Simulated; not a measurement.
# NbC (Niobocarbide) (Fm-3m): a series of runs

Aim: see how the results for NbC (Niobocarbide) move with the level of theory and the settings. Levels: PBEsol, RPBE, revPBE, BLYP. Tasks: band structure.

Everything below comes from runs of the program. Logs are shortened: lines on timing, memory, paths and dates and some standing lists are left out, and cuts for length are marked.

### Step 1. The structure

Symmetry: Fm-3m, No. 225, cubic system. Conventional cell: a = 4.469 Å, b = 4.469 Å, c = 4.469 Å, α = 90.00°, β = 90.00°, γ = 90.00°. Nb (site symmetry m-3m) is surrounded by 6 C at 2.23 Å. Around C (site symmetry m-3m) lie 6 Nb at 2.23 Å.

### Step 2. Band structure, PBEsol

File input.yaml:

```yaml
crystal:
  lattice:
    - [0.0, 2.23455, 2.23455]
    - [2.23455, 0.0, 2.23455]
    - [2.23455, 2.23455, 0.0]
  atoms:
    - { symbol: Nb, position: [0.0, 0.0, 0.0] }
    - { symbol: C, position: [0.5, 0.5, 0.5] }
kpoints:
  mp_grid: { grid: [10, 10, 10] }
  band_path:
    path:
      - [0.0, 0.0, 0.0]
      - [0.5, 0.0, 0.5]
      - [0.5, 0.25, 0.75]
      - [0.375, 0.375, 0.75]
      - [0.0, 0.0, 0.0]
      - [0.5, 0.5, 0.5]
      - [0.625, 0.25, 0.625]
      - [0.5, 0.25, 0.75]
    npoints: 8
scf:
  occupations: { method: fermi_dirac, width: 0.05 }
hamiltonian:
  xc: pbesol
  pseudopotentials: { kind: all_electron, lapw: { basis_error: 0.001 } }
output:
  forces: true
  stress: true
  eigenvalues: true
```

Potentials or basis: all-electron LAPW, scalar-relativistic.

On the command line:

```
> dft run input.yaml --threads 1 --pin off --max-ram 3072MiB --backend cpu --events-out ev --progress --plain --runs-dir out
```

The program printed:

```text
Warning: RAYON_NUM_THREADS=1 ignored (pool sized by the plan → 1); use --threads N
LAPW: plane waves up to 8.698 Å⁻¹, error target 1.0e-3 eV per atom; small_component_spin mean_spin; C in spheres of 0.981 Å, 6 of its electrons in bands, Dirac shells []; Nb in spheres of 1.253 Å, 31 of its electrons in bands, Dirac shells [] (how accurate: hamiltonian.pseudopotentials.lapw.basis_error, Limitations)
Engine: dft, aarch64-unknown-linux-gnu
Pseudopotentials: kind: all_electron
Pseudopotential: Nb, LAPW, valence charge 31, lapw/all_electron/scalar/gaussian/Nb, Koelling and Harmon's equation, gaussian nucleus
Pseudopotential: C, LAPW, valence charge 6, lapw/all_electron/scalar/gaussian/C, Koelling and Harmon's equation, gaussian nucleus
Functional definition: PBEsol
  exchange = pbesol_x
  correlation = pbesol_c
Crystal: 2 atoms, lattice volume = 22.315 Å³
Basis set: ecut = 288.24508475175327 eV, 259 PW (Γ), exchange–correlation at level 2
Bands: 23, of which v1, the nominal top of the filled ones, is band 19 counted from 1 (18 counted from 0)
Symmetry: 48 space group operations
Space group: Fm-3m (ITA 225), of the structure as read, at distance tolerance 2.8e-5 Å
k-points: 47 of 1000
Non-local potential: Nb, projectors of the file, none
Non-local potential: C, projectors of the file, none
Initial density: superposition of atomic densities (chi_scale 0.1, normalization cell, long waves kept (reshape's long-wave potential 0.00 eV rms))
Initial wavefunctions: plane waves of lowest kinetic energy (no species holds an atomic orbital)
Functional: x = pbesol(κ = 0.804, μ = 0.12345679012345678), c = pbesol(β = 0.046)
iter 1 solved again at ethr=2.40e-2 eV; its pass at ethr=1.00e-1 eV (dr2=8.88e0 eV) is discarded
SCF iter   1: F=—  HF=-104926.370771 eV  |F-HF|=—  |Δ(HF+E_count)|=         —  Δρ=1.74e-1  dr2=8.88e0  ethr=2.40e-2  ⟨swp⟩=2.0  Hψ=6870  notcnv=0
preconditioner: auto → Kerker (q_TF=auto, 2.968 Å⁻¹)  [metal: Δε(μ)=0.033 eV  Ē_g=20.133 eV  σ=0.050 eV  W_gap=0.16  n_scr=14 (ndim 8)  ℏωp=30.4 eV  f_vac=0.000  D(μ)=0.60/eV (n_scr^D=0)]
iter 2 solved again at ethr=4.79e-4 eV; its pass at ethr=2.40e-2 eV (dr2=1.77e-1 eV) is discarded
SCF iter   2: F=—  HF=-104922.840603 eV  |F-HF|=—  |Δ(HF+E_count)|=    3.53e0  Δρ=2.96e-2  dr2=1.78e-1  ethr=4.79e-4  ⟨swp⟩=2.0  Hψ=11957  notcnv=0
automatic band count: the SCF goes on with 27 bands, as 23 were too few: the levels above may hold too much charge
preconditioner: auto → none  [insulator: Δε(μ)=0.182 eV  Ē_g=13.946 eV  σ=0.050 eV  W_gap=0.69  n_scr=14 (ndim 8)  ℏωp=23.6 eV  f_vac=0.000  D(μ)=0.32/eV (n_scr^D=0)  ε∞_Penn≈3.9]
SCF iter   3: F=—  HF=-104922.795599 eV  |F-HF|=—  |Δ(HF+E_count)|=         —  Δρ=1.40e-2  dr2=2.76e-2  ethr=4.79e-4  ⟨swp⟩=2.0  Hψ=3557  notcnv=0
the basis was enlarged: its passes take 135.4 KiB over the memory plan, 1 of 1 planned eigensolver slots
SCF iter   4: F=—  HF=-104922.777594 eV  |F-HF|=—  |Δ(HF+E_count)|=   1.80e-2  Δρ=1.92e-3  dr2=9.21e-4  ethr=7.47e-5  ⟨swp⟩=2.0  Hψ=3805  notcnv=0
SCF iter   5: F=—  HF=-104922.777419 eV  |F-HF|=—  |Δ(HF+E_count)|=   1.75e-4  Δρ=4.21e-4  dr2=4.15e-5  ethr=2.49e-6  ⟨swp⟩=2.0  Hψ=3516  notcnv=0
SCF iter   6: F=—  HF=-104922.777406 eV  |F-HF|=—  |Δ(HF+E_count)|=   1.29e-5  Δρ=5.27e-5  dr2=7.51e-7  ethr=1.12e-7  ⟨swp⟩=2.0  Hψ=3516  notcnv=0
SCF iter   7: F=-104922.777406 eV  HF=-104922.777406 eV  |F-HF|=1.96e-8  |Δ(HF+E_count)|=   1.68e-7  Δρ=8.28e-6  dr2=9.97e-9  ethr=2.03e-9  ⟨swp⟩=2.0  Hψ=3516  notcnv=0
SCF 1 converged in 7 iterations: F = -104922.777406 eV  dr2 = 9.97e-9
NSCF: frozen V_eff on 57 k-points
SCF converged after 7 iterations
Free energy (F): -104922.777406 eV
Harris-Foulkes:  -104922.777406 eV  (|F-HF|=1.96e-8)
Internal energy: -104922.774539 eV  (E = F + TS)
E sigma→0 (E₀):  -104922.775972 eV
Entropy (-TS):   -0.002867 eV (-1.434 meV/atom)
Fermi energy:    20.427883 eV
--- Per-component energies (eV) ---
  E_band       = -4989.681690
  E_kinetic    = 108500.815708
  E_xc         = -3325.353413
  E_electrostatic = -210098.236834  (all electrons and nuclei)
  E_smearing   = -0.002867  (= −TS)
  E_closure    = 0.000000  (closes the sum)
  E_atoms      = -104900.971647  (free atoms, spherical and without spin; not in F)
  Σ components = -104922.777406   (vs F -104922.777406, Δ=0.00e0)
  Basis errors (estimates in eV, not in F): energy 3.8e-4 per atom: plane waves 3.4e-4 (1.9e-4 summed), levels above the bands 7.5e-144, relativity 1.1e-8, radial functions 4.4e-5, core shells 2.1e-13; eigenvalues (radial functions only) 3.9e-5; not estimated: angular momenta, meshes, grids; target (lapw.basis_error) 1.0e-3; muffin-tin radii C 0.981 Å, Nb 1.253 Å
--- Forces (eV/Å), atoms counted from 1 ---
  atom   1  Nb    -0.00000000     0.00000000    -0.00000000
  atom   2  C      0.00000000    -0.00000000    -0.00000000
  max |Σ_I F_I| component: 1.91e-30 eV/Å
--- Stress (GPa, compression-positive) ---
       -4.173150       0.000000      -0.000000
        0.000000      -4.173150       0.000000
       -0.000000       0.000000      -4.173150
  P = ⅓ Tr σ = -4.1732 GPa (-41.732 kbar)
--- Band table (eV; the first three rows and the last of 47) ---
  k-point 0: bands = ["-414.9873", "-323.1250", "-323.1250", "-323.1250", "-243.9359", "-172.9908", "-172.9908", "-172.9908", "-172.9882", "-172.9882", "-35.1190", "-10.8650", "-10.8650", "-10.8650", "7.0867", "19.1619", "19.1619", "19.1619", "20.2964", "20.2964", "20.2964", "20.8411", "20.8411", "28.1349", "30.3652", "42.7359", "42.7359"]
  k-point 1: bands = ["-414.9873", "-323.1250", "-323.1250", "-323.1250", "-243.9359", "-172.9908", "-172.9908", "-172.9908", "-172.9882", "-172.9882", "-35.1087", "-10.9518", "-10.8731", "-10.8731", "7.3401", "18.1995", "18.5692", "18.5692", "19.6672", "19.6672", "20.7827", "22.5651", "22.5651", "28.5825", "30.9669", "40.9453", "41.6214"]
  k-point 2: bands = ["-414.9873", "-323.1250", "-323.1250", "-323.1250", "-243.9359", "-172.9908", "-172.9908", "-172.9908", "-172.9882", "-172.9882", "-35.0816", "-11.1735", "-10.8942", "-10.8942", "8.0431", "16.6243", "17.2358", "17.2358", "20.2619", "20.2619", "21.3382", "24.7335", "24.7335", "29.4307", "32.3351", "38.8577", "39.0164"]
  k-point 46: bands = ["-414.9873", "-323.1250", "-323.1250", "-323.1250", "-243.9359", "-172.9908", "-172.9908", "-172.9908", "-172.9882", "-172.9882", "-34.9738", "-11.4594", "-11.3181", "-11.1719", "9.1659", "16.0507", "16.1058", "16.2125", "21.2643", "22.7320", "23.7574", "25.2674", "26.2697", "32.8885", "33.4532", "34.2645", "37.6730"]
```

bands.tsv:

```text
# k_distance	band_0	band_1	band_2	band_3	band_4	band_5	band_6	band_7	band_8	band_9	band_10	band_11	band_12	band_13	band_14	band_15	band_16	band_17	band_18	band_19	band_20	band_21	band_22	band_23	band_24	band_25	band_26
# fermi_ev = 20.427883
[... 67 lines left out ...]
6.610582	-435.415165	-343.552919	-343.552919	-343.552919	-264.363786	-193.418724	-193.418723	-193.418722	-193.416071	-193.416070	-55.401877	-31.838482	-31.797166	-31.598153	-11.171206	-4.618281	-4.297177	-4.293787	1.363536	1.836234	3.335590	5.233567	5.577579	12.816802	13.223248	13.573283	16.905734
6.672716	-435.415165	-343.552919	-343.552919	-343.552919	-264.363786	-193.418723	-193.418723	-193.418722	-193.416071	-193.416070	-55.401718	-31.817017	-31.817017	-31.601373	-11.167459	-4.572350	-4.325352	-4.325352	1.612895	1.612895	3.330295	5.268423	5.512483	13.034268	13.034268	13.638721	16.849612
```

It took 12 s on 1 thread of Arm Neoverse V1, shared host; peak memory 0.29 GiB.

Results:

- Free energy: -104922.7774 eV
- Pressure: -4.2 GPa
- Band gap along the path: none (metal or under the smearing width)

Levels at the corners of the path, in eV from the Fermi level:
| point | band 15 | band 16 | band 17 | band 18 | band 19 | band 20 | band 21 | band 22 |
| --- | --- | --- | --- | --- | --- | --- | --- | --- |
| Γ | -13.34 | -1.27 | -1.27 | -1.27 | -0.13 | -0.13 | -0.13 | 0.41 |
| X | -11.99 | -4.15 | -3.78 | -1.23 | -1.23 | 2.06 | 3.32 | 3.32 |
| W | -11.17 | -4.57 | -4.33 | -4.33 | 1.61 | 1.61 | 3.33 | 5.27 |
| K | -11.26 | -5.11 | -4.15 | -3.42 | -0.25 | 2.57 | 3.51 | 5.67 |
| Γ | -13.34 | -1.27 | -1.27 | -1.27 | -0.13 | -0.13 | -0.13 | 0.41 |
| L | -9.63 | -7.52 | -5.06 | -5.06 | 2.22 | 2.22 | 3.65 | 5.79 |
| U | -11.26 | -5.11 | -4.15 | -3.42 | -0.25 | 2.57 | 3.51 | 5.67 |
| W | -11.17 | -4.57 | -4.33 | -4.33 | 1.61 | 1.61 | 3.33 | 5.27 |

### Step 3. Band structure, RPBE

input.yaml: that of step 2 with these lines changed.

```diff
@@ -24,3 +24,3 @@
 hamiltonian:
-  xc: pbesol
+  xc: rpbe
   pseudopotentials: { kind: all_electron, lapw: { basis_error: 0.001 } }
```

Potentials or basis: all-electron LAPW, scalar-relativistic.

On the command line:

```
> dft run input.yaml --threads 1 --pin off --max-ram 3072MiB --backend cpu --events-out ev --progress --plain --runs-dir out
```

Wall time 12 s (1 thread of Arm Neoverse V1, shared host); peak memory 0.29 GiB.

Results (log left out):

```
Free energy             : -104991.8122 eV
Pressure                : 6.9 GPa
Band gap along the path : none (metal or under the smearing width)
```

Levels at the corners of the path, in eV from the Fermi level:
```csv
point,band 16,band 17,band 18,band 19,band 20,band 21
Γ,-1.24,-1.24,-1.24,-0.16,-0.16,-0.16
X,-4.11,-3.79,-1.25,-1.25,2.04,3.29
W,-4.58,-4.32,-4.32,1.61,1.61,3.30
K,-5.09,-4.16,-3.44,-0.24,2.55,3.49
Γ,-1.24,-1.24,-1.24,-0.16,-0.16,-0.16
L,-7.49,-5.07,-5.07,2.20,2.20,3.65
U,-5.09,-4.16,-3.44,-0.24,2.55,3.49
W,-4.58,-4.32,-4.32,1.61,1.61,3.30
```

### Step 4. Band structure, revPBE

input.yaml: that of step 3 with these lines changed.

```diff
@@ -24,3 +24,3 @@
 hamiltonian:
-  xc: rpbe
+  xc: revpbe
   pseudopotentials: { kind: all_electron, lapw: { basis_error: 0.001 } }
```

On the command line:

```
> dft run input.yaml --threads 1 --pin off --max-ram 3072MiB --backend cpu --events-out ev --progress --plain --runs-dir out
```

Run time: 12 s. Hardware: 1 thread of Arm Neoverse V1, shared host; peak memory 0.29 GiB.

The run converged. Its results:

* Free energy: -104989.4874 eV
* Pressure: 5.9 GPa
* Band gap along the path: none (metal or under the smearing width)

Levels at the corners of the path, in eV from the Fermi level:
| point | band 16 | band 17 | band 18 | band 19 | band 20 | band 21 |
| --- | --- | --- | --- | --- | --- | --- |
| Γ | -1.25 | -1.25 | -1.25 | -0.16 | -0.16 | -0.16 |
| X | -4.11 | -3.79 | -1.25 | -1.25 | 2.04 | 3.29 |
| W | -4.57 | -4.32 | -4.32 | 1.61 | 1.61 | 3.30 |
| K | -5.09 | -4.16 | -3.44 | -0.24 | 2.55 | 3.49 |
| Γ | -1.25 | -1.25 | -1.25 | -0.16 | -0.16 | -0.16 |
| L | -7.49 | -5.06 | -5.06 | 2.20 | 2.20 | 3.64 |
| U | -5.09 | -4.16 | -3.44 | -0.24 | 2.55 | 3.49 |
| W | -4.57 | -4.32 | -4.32 | 1.61 | 1.61 | 3.30 |

### Step 5. Band structure, BLYP

input.yaml: that of step 4 with these lines changed.

```diff
@@ -24,3 +24,3 @@
 hamiltonian:
-  xc: revpbe
+  xc: blyp
   pseudopotentials: { kind: all_electron, lapw: { basis_error: 0.001 } }
```

On the command line:

```
> dft run input.yaml --threads 1 --pin off --max-ram 3072MiB --backend cpu --events-out ev --progress --plain --runs-dir out
```

Wall time 14 s (1 thread of Arm Neoverse V1, shared host); peak memory 0.3 GiB.

It converged, with:

- Free energy: -104997.2012 eV
- Pressure: 13.9 GPa
- Band gap along the path: none (metal or under the smearing width)

Levels at the corners of the path, in eV from the Fermi level:
```tsv
point	band 16	band 17	band 18	band 19	band 20	band 21
Γ	-1.23	-1.23	-1.23	-0.21	-0.21	-0.21
X	-3.97	-3.65	-1.24	-1.24	2.00	3.19
W	-4.55	-4.19	-4.19	1.57	1.57	3.19
K	-4.97	-4.03	-3.43	-0.22	2.47	3.38
Γ	-1.23	-1.23	-1.23	-0.21	-0.21	-0.21
L	-7.34	-5.05	-5.05	2.12	2.12	3.55
U	-4.97	-4.03	-3.43	-0.22	2.47	3.38
W	-4.55	-4.19	-4.19	1.57	1.57	3.19
```

### Step 6. Overview

```tsv
level	cutoff (eV)	pressure (GPa)
PBEsol	288	-4.2
RPBE	288	6.9
revPBE	288	5.9
BLYP	289	13.9
```

Alike in all rows: task band structure; potentials or basis all-electron LAPW, scalar-relativistic; no spin polarisation; cell as given; k mesh 10 × 10 × 10; smearing fermi-dirac 0.05 eV; basis error allowed 0.001 eV/atom.

The pressure there spans -4.2 GPa (PBEsol) to 13.9 GPa (BLYP); a positive pressure means that this level wants a larger cell, a negative one a smaller.

Compare energies only between runs with the same functional and basis.
